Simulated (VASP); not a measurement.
The system is Te2Pd (Merenskyite).

```
CELL_PARAMETERS angstrom
4.03650 0.00000 0.00000
-2.01825 3.49571 0.00000
0.00000 0.00000 5.12620
ATOMIC_POSITIONS crystal
Te 0.33333 0.66667 0.25000
Te 0.66667 0.33333 0.75000
Pd 0.00000 0.00000 0.00000
```

```yaml
Program: VASP 6.6.1
Task: relaxation of cell and atoms
Functional: PBE
Dispersion: D3(BJ)
Potentials_or_basis: VASP PAW PBE potentials, release 64 (Te, Pd)
Cutoff: 600 eV
k_mesh: 12 × 12 × 7
Occupations: methfessel-paxton, width 0.1 eV
Spin: no spin polarisation
```

At the start: pressure 3.1 GPa; volume 24.11 Å³/atom.

How do energy, volume and symmetry change on relaxing?

Over 10 steps the energy falls by 34.8 meV/atom and the volume is 23.78 Å³/atom (-1.4 %); space group P-3m1 (No. 164, to 0.05 Å).

The path:
| step | energy change (eV) | largest force (eV/Å) | pressure (GPa) | volume (Å³) |
| --- | --- | --- | --- | --- |
| 1 | 0.0000 | 0.9782 | 3.09 | 72.33 |
| 2 | -0.0158 | 0.0389 | -4.34 | 77.31 |
| 3 | -0.0490 | 0.4273 | -1.34 | 74.96 |
| 4 | -0.0774 | 0.3082 | -0.96 | 73.84 |
| 5 | -0.1036 | 0.0421 | 0.13 | 71.55 |
| 6 | -0.1038 | 0.0214 | 0.22 | 71.38 |
| 7 | -0.1039 | 0.0486 | -0.35 | 71.69 |
| 8 | -0.1041 | 0.0191 | -0.11 | 71.56 |
| 9 | -0.1044 | 0.0138 | -0.04 | 71.44 |
| 10 | -0.1045 | 0.0097 | 0.05 | 71.34 |

Final structure:
```
Te Pd
1.0
     4.04605    0.00000    0.00000
    -2.02302    3.50398    0.00000
     0.00000    0.00000    5.03235
Te Pd
2 1
Direct
  0.33333 0.66667 0.27272
  0.66667 0.33333 0.72728
  0.00000 0.00000 0.00000
```

Caveat: pairwise dispersion overbinds metals, which lowers pressure and volume.

Time and hardware: the PBE+D3(BJ) cell relaxation behind this (3 atoms in its input) took 8.6 min of wall time on one MPI rank of Intel Xeon Platinum 8375C (Ice Lake). Command: `mpirun -np 1 vasp_std > vasp.out`. The host was shared, so the time is rough.
